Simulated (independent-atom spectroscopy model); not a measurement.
**Photoelectron survey of GdNi₅**

Material: GdNi₅, density 9.066 g/cm³ (from a cell in the Crystallography Open Database). Simulated survey. Each area is atoms × Dirac-Hartree-Slater cross section × dipole angular factor (unpolarised light) × TPP-2M mean free path, with flat transmission and tabulated elemental binding energies, so there are no chemical shifts. The TPP-2M gap parameter is set to 0, which shortens the paths if the solid is an insulator. At this photon energy non-dipole terms are ignored and TPP-2M is extrapolated. Listed are full shells bound by more than 14 eV, with kinetic energy above 150 eV and area above 1 % of the strongest (a doublet is listed only if both partners pass the cuts on binding and kinetic energy, and then whole if its stronger partner passes 1 %); Auger lines and the 2s levels of N, O and F are left out, and shallow levels are bands in real solids.

Conditions: photon energy 2984.3 eV, 54.7° between source and analyser.

| binding energy (eV) | assignment | relative intensity |
| --- | --- | --- |
| 20.0 | Gd 5p | 3.1 |
| 36.0 | Gd 5s | 1.1 |
| 66.2 | Ni 3p3/2 | 14.8 |
| 68.0 | Ni 3p1/2 | 7.8 |
| 110.8 | Ni 3s | 14.2 |
| 142.6 | Gd 4d | 23.5 |
| 271.0 | Gd 4p3/2 | 13.3 |
| 286.0 | Gd 4p1/2 | 6.8 |
| 378.6 | Gd 4s | 5.6 |
| 852.7 | Ni 2p3/2 | 100.0 |
| 870.0 | Ni 2p1/2 | 52.4 |
| 1008.6 | Ni 2s | 69.8 |
| 1189.6 | Gd 3d5/2 | 60.2 |
| 1221.9 | Gd 3d3/2 | 42.3 |
| 1544.0 | Gd 3p3/2 | 36.0 |
| 1688.0 | Gd 3p1/2 | 16.4 |
| 1881.0 | Gd 3s | 10.3 |

**Question.** How do the shares of the listed intensity compare with the atomic fractions?

**Answer.** Ni: 54.2 % of the intensity, 83.3 % of the atoms; Gd: 45.8 % of the intensity, 16.7 % of the atoms. Subshell cross sections and mean free paths differ from peak to peak.
